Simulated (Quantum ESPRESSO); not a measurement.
## Mo2N: equation of state with PBE

Crystal: Mo2N.

```
Mo N
1.0
    -2.10000    2.10000    4.00000
     2.10000   -2.10000    4.00000
     2.10000    2.10000   -4.00000
Mo N
4 2
Direct
  0.74200 0.74200 0.00000
  0.49200 0.99200 0.50000
  0.00800 0.50800 0.50000
  0.25800 0.25800 0.00000
  0.75000 0.25000 0.50000
  0.00000 0.00000 0.00000
```

```json
{
  "Program": "Quantum ESPRESSO 7.5",
  "Task": "equation of state",
  "Functional": "PBE",
  "Potentials or basis": "SSSP 1.3 efficiency PBE",
  "Cutoff": "816 eV",
  "Density cutoff": "6531 eV",
  "k mesh": "9 × 9 × 9",
  "Occupations": "fermi-dirac, width 0.05 eV",
  "Spin": "no spin polarisation",
  "Mixing beta": "0.5",
  "Most SCF iterations": "120",
  "SCF threshold": "1.2e-09 Ry"
}
```

```yaml
Equilibrium_volume: 12.14 Å³/atom
Bulk_modulus_at_fixed_shape_and_positions: 309 GPa
Pressure_derivative_of_the_bulk_modulus: 4.4
```

Energy against volume, from the lowest point:
| volume (Å³/atom) | energy (meV/atom) |
| --- | --- |
| 11.054 | 109.70 |
| 11.290 | 64.45 |
| 11.525 | 32.08 |
| 11.760 | 11.31 |
| 11.995 | 0.96 |
| 12.230 | 0.00 |
| 12.466 | 7.48 |

All runs of the series together: 17 min on 2 threads of Arm Neoverse V2 (shared host).

Caveat: the cell was scaled at fixed shape and fractional positions, which overstates the stiffness of a crystal with free parameters, most of all of layers and chains.
